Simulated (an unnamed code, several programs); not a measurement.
Cd4Te3Se (R3m) from a database structure, relaxed with PBE in the unnamed code (plane waves, PAW): space group R3m (No. 160), trigonal; a = 4.609 Å, c = 45.089 Å in the conventional setting, 34.57 Å³ an atom. Cd is surrounded by 1 Se at 2.68 Å and 3 Te at 2.84 Å; Cd is surrounded by 3 Se at 2.77 Å and 1 Te at 2.87 Å; Cd is surrounded by 4 Te at 2.84–2.86 Å; Te is surrounded by 4 Cd at 2.84–2.87 Å; Te is surrounded by 4 Cd at 2.84–2.86 Å; Se is surrounded by 4 Cd at 2.68–2.77 Å. The cell was then scaled with its shape and fractional coordinates held, which makes it stiffer than a relaxed compression. Spin-unpolarised throughout; all numbers are computed.

```
V (Å³/atom)  E (meV/atom)
     32.492         16.30
     34.566          0.00
     35.603          3.40
     36.640         12.89
```

**Question.** Pass a cubic E = c₀ + c₁u + c₂u² + c₃u³, with u = V − 34.825 Å³, through these points.

**Answer.** c₀ = 0.21, c₁ = +1.675, c₂ = 3.253, c₃ = -0.1805 (meV and Å³).

**Question.** Where is the minimum, and what bulk modulus follows?

**Answer.** dE/du = 0 at u = -0.252, so V₀ = 34.57 Å³. B = V₀ d²E/dV² = 34.57 × (2c₂ + 6c₃u) = 34.57 × 6.779 = 234 meV/Å³, and 1 meV/Å³ is 0.16022 GPa: 38 GPa. A third-order Birch-Murnaghan fit to all five points gives 34.57 Å³ and 37 GPa.

**Question.** Predict the energy and the pressure at the withheld volume, 33.529 Å³.

**Answer.** With u = -1.296: E ≈ 3.90 meV and P = −dE/dV ≈ +1.23 GPa. The run gives 3.84 meV and, from its stress, +1.22 GPa.

Time and hardware: 5 of the runs behind this (PBE single point; inputs of 8 atoms) took 30 to 38 s of wall time each (median 36 s), on 2 threads of Arm Neoverse V2. Launch command: `dft run input.yaml --threads 2 --pin off --max-ram 3686MiB --backend cpu --events-out ev --progress --plain --runs-dir out`. The hosts were shared with other jobs. The unnamed code was a development build.
